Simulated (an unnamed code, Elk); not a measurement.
AgCl: how strain makes field gradients

```yaml
crystal:
  lattice:
    - [0.00000, 2.77315, 2.77315]
    - [2.77315, 0.00000, 2.77315]
    - [2.77315, 2.77315, 0.00000]
  atoms:
    - { symbol: Ag, position: [0.50000, 0.50000, 0.50000] }
    - { symbol: Cl, position: [0.00000, 0.00000, 0.00000] }
```

Atom numbers follow the list: Ag1, Cl2.

The cell is COD entry 9011666, as deposited and not checked against the literature; nothing was relaxed.

Method: DFT, PBE, all-electron APW+lo, Dirac cores, scalar-relativistic bands (Elk 11.2.3 with local patches).

Settings: a Γ-centred 9×9×9 k mesh, Fermi–Dirac smearing of 0.0136 eV, R·Kmax = 8 on the mean sphere radius, lmax = 10, no spin polarisation; local orbitals for empty d or f shells were added to the species files; the unnamed code's LAPW agrees with Elk's plain run of this crystal within 0.15 eV in the gap (where the two part, Elk's levels and gaps are left out).

The strain is applied along the Cartesian axes of the cell as listed (the other components stay zero). Fractional coordinates are held (clamped ions).

The columns are Cartesian components of the electric field gradient at the nuclei, in 10²¹ V/m².

Spin–orbit coupling is left out, which moves gradients at and beside heavy atoms by some per cent and at worst by a factor of two.

Only quantities that a quadratic follows smoothly over the whole series are listed; rougher ones are left out.

```csv
εzz,Vzz at Ag1,Vzz at Cl2
-0.0300,-1.67,1.50
-0.0100,-0.52,0.48
0.0000,0.00,0.00
0.0200,1.02,-0.97
0.0300,1.49,-1.42
```

Problem. Fit the series and give the gradient–strain slopes.

Solution. Least-squares fits y = p0 + p1 x + p2 x² to the rows give Vzz at Ag1: p1 = 52.6, p2 = -110; Vzz at Cl2: p1 = -48.7, p2 = 51. The slopes p1 are in 10²¹ V/m² per unit strain, for clamped ions.

Problem. One run, at εzz = -0.0200, is withheld. Predict its row.

Solution. The fits give -1.09, 0.99; the run gave -1.08, 0.98.

Wall-clock times with 2 atoms in the input: unnamed code, 11 s, on one thread. The times give a sense of scale. The hosts were shared, and the unnamed code was a development build.
